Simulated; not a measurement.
# InGaAs2: relaxation of cell and atoms with PBEsol

InGaAs2:

```xyz
4
Lattice="2.1144 1.2208 6.9005 -2.1144 1.2208 6.9005 0.0000 -2.4415 6.9005" Properties=species:S:1:pos:R:3 pbc="T T T"
In    0.0000    0.0000   12.9355
As    0.0000    0.0000   10.2598
As    0.0000    0.0000    0.0983
Ga    0.0000    0.0000    2.5833
```

The cell comes from a database or a generator and needn't be the stable form of this composition.

```yaml
Program: an electronic-structure code
Task: relaxation of cell and atoms
Functional: PBEsol
Potentials_or_basis: built-in PAW
Cutoff: "420 eV (not typed: the program's choice for these potentials)"
k_mesh: 7 × 7 × 7
Occupations: fermi-dirac, width 0.05 eV
Spin: no spin polarisation
Target_pressure: 2 GPa
Target_pressure_GPa: 2
```

```yaml
Relaxed_volume: 24.65 Å³/atom
Relaxed_cell: a = 7.145 Å, b = 7.145 Å, c = 7.145 Å, α = 33.43°, β = 33.43°, γ = 33.43°
Space_group_after_relaxing_to_0.05_Å: R3m (No. 160)
Energy_change_on_relaxing_the_enthalpy_is_what_falls: -6.8 meV/atom
Ionic_steps: 6
Pressure_after_relaxing: 2.0 GPa
Band_gap_on_the_k_mesh: none (metal or under the smearing width)
```

Step by step:
```csv
step,energy change (eV),largest force (eV/Å),volume (Å³)
1,0.0000,0.0360,106.87
2,0.0285,0.4402,96.12
3,-0.0311,0.1041,98.87
4,-0.0295,0.0068,98.66
5,-0.0287,0.0009,98.60
6,-0.0272,0.0009,98.60
```

Final structure:
```xyz
4
Lattice="2.0550 1.1865 6.7397 -2.0550 1.1865 6.7397 0.0000 -2.3729 6.7397" Properties=species:S:1:pos:R:3 pbc="T T T"
In    0.0000    0.0000   12.6189
As    0.0000    0.0000   10.0129
As    0.0000    0.0000    0.1100
Ga    0.0000    0.0000    2.5320
```

Levels at points of the mesh, in eV from the Fermi level:
```tsv
k point	band 24	band 25	band 26	band 27	band 28	band 29	band 30	band 31	band 32	band 33
(0.00, 0.00, 0.00)	-1.34	-1.34	-0.41	-0.13	-0.05	-0.05	1.02	3.56	3.56	3.63
```

It took 56 s on 2 threads of Arm Neoverse V1 (shared host), peak memory 0.47 GiB.

Caveat: the plane-wave basis is chosen anew once the cell has moved, so the energies of steps on either side of that aren't comparable; the PAW data sets come from PBE, with cores solved anew for the run's functional, which leaves a small shift of forces and pressure.
